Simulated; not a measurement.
Input, command and steps of a relaxation.

```yaml
crystal:
  lattice:
    - [3.9766522648, 0.0, 0.0]
    - [0.0, 2.9962529783, 3.029213845]
    - [0.0, -2.9962529783, 3.029213845]
  atoms:
    - { symbol: Rb, position: [0.0, 0.0015490331, 0.0015490331] }
    - { symbol: Nb, position: [0.5, 0.5247955481, 0.5247955481] }
    - { symbol: O, position: [0.0, 0.4703680349, 0.4703680349] }
    - { symbol: O, position: [0.5, 0.4861679487, 0.9559194352] }
    - { symbol: O, position: [0.5, 0.9559194352, 0.4861679487] }
basis:
  ecutwfc: 420
kpoints:
  mp_grid: { grid: [6, 6, 6] }
hamiltonian:
  xc: pbe
scf:
  occupations: { method: gaussian, width: 0.02 }
output:
  forces: true
  stress: true
  eigenvalues: true
  write_density: true
  write_potential: true
  elf: true
  volumetric_format: npy
relax:
  adjacent_minimum: "off"
  f_tol: 0.005
  max_steps: 80
  cell: { stress_tol: 0.05 }
```

```bash
dft run input.yaml --threads 1 --pin off --max-ram 2560MiB --backend cpu --events-out ev --progress --plain --runs-dir out
```

Level of theory: DFT PBE, scalar-relativistic, plane waves, PAW.

Of 8 frames 7 are shown, positions in Å and forces in eV/Å; the SCF threshold varies from step to step. Steps run on the plane waves of an earlier cell, with a Pulay correction in the pressure. The basis is chosen afresh for the last frame, the zero of the energies, and at times for earlier ones too; energy and pressure step there, also at an unchanged geometry.

```xyz
5
Lattice="3.9767 0.0000 0.0000 0.0000 2.9963 3.0292 0.0000 -2.9963 3.0292" Properties=species:S:1:pos:R:3:forces:R:3 pbc="T T T" step=1 free_energy_over_end_meV_per_atom=0.05 pressure_GPa=0.14
Rb    0.0000    0.0000    0.0094    0.0000    0.0000   -0.0039
Nb    1.9883    0.0000    3.1794    0.0000    0.0000   -0.0026
O     0.0000    0.0000    2.8497    0.0000    0.0000   -0.0024
O     1.9883   -1.4075    4.3684    0.0000   -0.0088    0.0045
O     1.9883    1.4075    4.3684    0.0000    0.0088    0.0045
5
Lattice="3.9767 0.0000 0.0000 0.0000 3.0008 3.0304 0.0000 -3.0008 3.0304" Properties=species:S:1:pos:R:3:forces:R:3 pbc="T T T" step=2 free_energy_over_end_meV_per_atom=0.12 pressure_GPa=-0.06
Rb    0.0000    0.0000    0.0072    0.0000    0.0000    0.0113
Nb    1.9883    0.0000    3.1819    0.0000    0.0000    0.0155
O     0.0000    0.0000    2.8514    0.0000    0.0000   -0.0066
O     1.9883   -1.4086    4.3704    0.0000    0.0082   -0.0102
O     1.9883    1.4086    4.3704    0.0000   -0.0082   -0.0102
5
Lattice="3.9759 0.0000 0.0000 0.0000 3.0003 3.0320 0.0000 -3.0003 3.0320" Properties=species:S:1:pos:R:3:forces:R:3 pbc="T T T" step=3 free_energy_over_end_meV_per_atom=0.12 pressure_GPa=-0.05
Rb    0.0000    0.0000    0.0092    0.0000    0.0000    0.0011
Nb    1.9879    0.0000    3.1833    0.0000    0.0000    0.0247
O     0.0000    0.0000    2.8521    0.0000    0.0000   -0.0066
O     1.9879   -1.4082    4.3721    0.0000    0.0072   -0.0096
O     1.9879    1.4082    4.3721    0.0000   -0.0072   -0.0096
5
Lattice="3.9741 0.0000 0.0000 0.0000 3.0006 3.0335 0.0000 -3.0006 3.0335" Properties=species:S:1:pos:R:3:forces:R:3 pbc="T T T" step=4 free_energy_over_end_meV_per_atom=0.12 pressure_GPa=0.00
Rb    0.0000    0.0000    0.0102    0.0000    0.0000   -0.0013
Nb    1.9871    0.0000    3.1857    0.0000    0.0000    0.0160
O     0.0000    0.0000    2.8524    0.0000    0.0000   -0.0040
O     1.9871   -1.4082    4.3739    0.0000    0.0068   -0.0053
O     1.9871    1.4082    4.3739    0.0000   -0.0068   -0.0053
5
Lattice="3.9721 0.0000 0.0000 0.0000 3.0026 3.0357 0.0000 -3.0026 3.0357" Properties=species:S:1:pos:R:3:forces:R:3 pbc="T T T" step=5 free_energy_over_end_meV_per_atom=0.15 pressure_GPa=0.02
Rb    0.0000    0.0000    0.0113    0.0000    0.0000   -0.0024
Nb    1.9861    0.0000    3.1894    0.0000    0.0000    0.0043
O     0.0000    0.0000    2.8530    0.0000    0.0000   -0.0033
O     1.9861   -1.4078    4.3766    0.0000   -0.0008    0.0007
O     1.9861    1.4078    4.3766    0.0000    0.0008    0.0007
5
Lattice="3.9721 0.0000 0.0000 0.0000 3.0026 3.0357 0.0000 -3.0026 3.0357" Properties=species:S:1:pos:R:3:forces:R:3 pbc="T T T" step=6 free_energy_over_end_meV_per_atom=0.00 pressure_GPa=0.04
Rb    0.0000    0.0000    0.0113    0.0000    0.0000   -0.0024
Nb    1.9861    0.0000    3.1894    0.0000    0.0000    0.0043
O     0.0000    0.0000    2.8530    0.0000    0.0000   -0.0033
O     1.9861   -1.4078    4.3766    0.0000   -0.0008    0.0007
O     1.9861    1.4078    4.3766    0.0000    0.0008    0.0007
5
Lattice="3.9710 0.0000 0.0000 0.0000 3.0046 3.0375 0.0000 -3.0046 3.0375" Properties=species:S:1:pos:R:3:forces:R:3 pbc="T T T" step=8 free_energy_over_end_meV_per_atom=0.00 pressure_GPa=0.01
Rb    0.0000    0.0000    0.0116    0.0000    0.0000    0.0000
Nb    1.9855    0.0000    3.1925    0.0000    0.0000    0.0002
O     0.0000    0.0000    2.8535    0.0000    0.0000   -0.0001
O     1.9855   -1.4078    4.3791    0.0000    0.0004   -0.0001
O     1.9855    1.4078    4.3791    0.0000   -0.0004   -0.0001
```

It took 65 s on 1 thread of Intel(R) Xeon(R) Platinum 8488C (Sapphire Rapids), with other jobs on the host, peak memory 0.47 GiB.